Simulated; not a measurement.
Input, command and steps of a relaxation.

```yaml
crystal:
  lattice:
    - [3.2274645616, 0.0, 0.0]
    - [-1.6137322808, 2.7950663001, 0.0]
    - [0.0, 0.0, 6.31247342]
  atoms:
    - { symbol: Mo, position: [0.0, 0.0, 0.5] }
    - { symbol: S, position: [0.33333333, 0.66666667, 0.25531932] }
    - { symbol: S, position: [0.66666667, 0.33333333, 0.74468068] }
basis:
  ecutwfc: 420
kpoints:
  mp_grid: { grid: [18, 18, 8] }
hamiltonian:
  xc: pbe
  dispersion: d3bj
scf:
  occupations: { method: gaussian, width: 0.1 }
output:
  forces: true
  stress: true
  eigenvalues: true
  write_density: true
  write_potential: true
  elf: true
  volumetric_format: npy
relax:
  adjacent_minimum: "off"
  f_tol: 0.005
  max_steps: 80
  cell: { stress_tol: 0.05 }
```

```bash
dft run input.yaml --threads 1 --pin off --max-ram 2560MiB --backend cpu --events-out ev --progress --plain --runs-dir out
```

The calculation used DFT PBE+D3(BJ), scalar-relativistic, plane waves, PAW.

Of 7 frames 7 are shown, positions in Å and forces in eV/Å; the SCF threshold varies from step to step. Steps run on the plane waves of an earlier cell, with a Pulay correction in the pressure. The basis is chosen afresh for the last frame, the zero of the energies, and at times for earlier ones too; energy and pressure step there, also at an unchanged geometry.

```xyz
3
Lattice="3.2275 0.0000 0.0000 -1.6137 2.7951 0.0000 0.0000 0.0000 6.3125" Properties=species:S:1:pos:R:3:forces:R:3 pbc="T T T" step=1 free_energy_over_end_meV_per_atom=26.73 pressure_GPa=-2.24
Mo    0.0000    0.0000    3.1562    0.0000    0.0000    0.0000
S     0.0000    1.8634    1.6117    0.0000    0.0000   -0.2531
S     1.6137    0.9317    4.7008    0.0000    0.0000    0.2531
3
Lattice="3.1023 0.0000 0.0000 -1.5512 2.6867 0.0000 0.0000 0.0000 6.0015" Properties=species:S:1:pos:R:3:forces:R:3 pbc="T T T" step=2 free_energy_over_end_meV_per_atom=9.02 pressure_GPa=1.34
Mo    0.0000    0.0000    3.0007    0.0000    0.0000    0.0000
S     0.0000    1.7911    1.3767    0.0000    0.0000    0.2039
S     1.5512    0.8956    4.6247    0.0000    0.0000   -0.2039
3
Lattice="3.1594 0.0000 0.0000 -1.5797 2.7361 0.0000 0.0000 0.0000 6.0306" Properties=species:S:1:pos:R:3:forces:R:3 pbc="T T T" step=3 free_energy_over_end_meV_per_atom=2.44 pressure_GPa=-0.78
Mo    0.0000    0.0000    3.0153    0.0000    0.0000    0.0000
S     0.0000    1.8241    1.4250    0.0000    0.0000    0.0352
S     1.5797    0.9120    4.6057    0.0000    0.0000   -0.0352
3
Lattice="3.1648 0.0000 0.0000 -1.5824 2.7408 0.0000 0.0000 0.0000 5.9359" Properties=species:S:1:pos:R:3:forces:R:3 pbc="T T T" step=4 free_energy_over_end_meV_per_atom=0.96 pressure_GPa=0.26
Mo    0.0000    0.0000    2.9679    0.0000    0.0000    0.0000
S     0.0000    1.8272    1.3915    0.0000    0.0000   -0.1012
S     1.5824    0.9136    4.5443    0.0000    0.0000    0.1012
3
Lattice="3.1764 0.0000 0.0000 -1.5882 2.7509 0.0000 0.0000 0.0000 5.7813" Properties=species:S:1:pos:R:3:forces:R:3 pbc="T T T" step=5 free_energy_over_end_meV_per_atom=-0.17 pressure_GPa=0.31
Mo    0.0000    0.0000    2.8907    0.0000    0.0000    0.0000
S     0.0000    1.8339    1.3218    0.0000    0.0000   -0.0407
S     1.5882    0.9170    4.4595    0.0000    0.0000    0.0407
3
Lattice="3.1748 0.0000 0.0000 -1.5874 2.7494 0.0000 0.0000 0.0000 5.8066" Properties=species:S:1:pos:R:3:forces:R:3 pbc="T T T" step=6 free_energy_over_end_meV_per_atom=-0.22 pressure_GPa=-0.02
Mo    0.0000    0.0000    2.9033    0.0000    0.0000    0.0000
S     0.0000    1.8330    1.3302    0.0000    0.0000    0.0010
S     1.5874    0.9165    4.4764    0.0000    0.0000   -0.0010
3
Lattice="3.1748 0.0000 0.0000 -1.5874 2.7494 0.0000 0.0000 0.0000 5.8066" Properties=species:S:1:pos:R:3:forces:R:3 pbc="T T T" step=7 free_energy_over_end_meV_per_atom=0.00 pressure_GPa=-0.01
Mo    0.0000    0.0000    2.9033    0.0000    0.0000    0.0000
S     0.0000    1.8330    1.3302    0.0000    0.0000    0.0008
S     1.5874    0.9165    4.4764    0.0000    0.0000   -0.0008
```

The run took 74 s on 1 thread of Intel(R) Xeon(R) Platinum 8488C (Sapphire Rapids) (shared host), peak memory 0.58 GiB.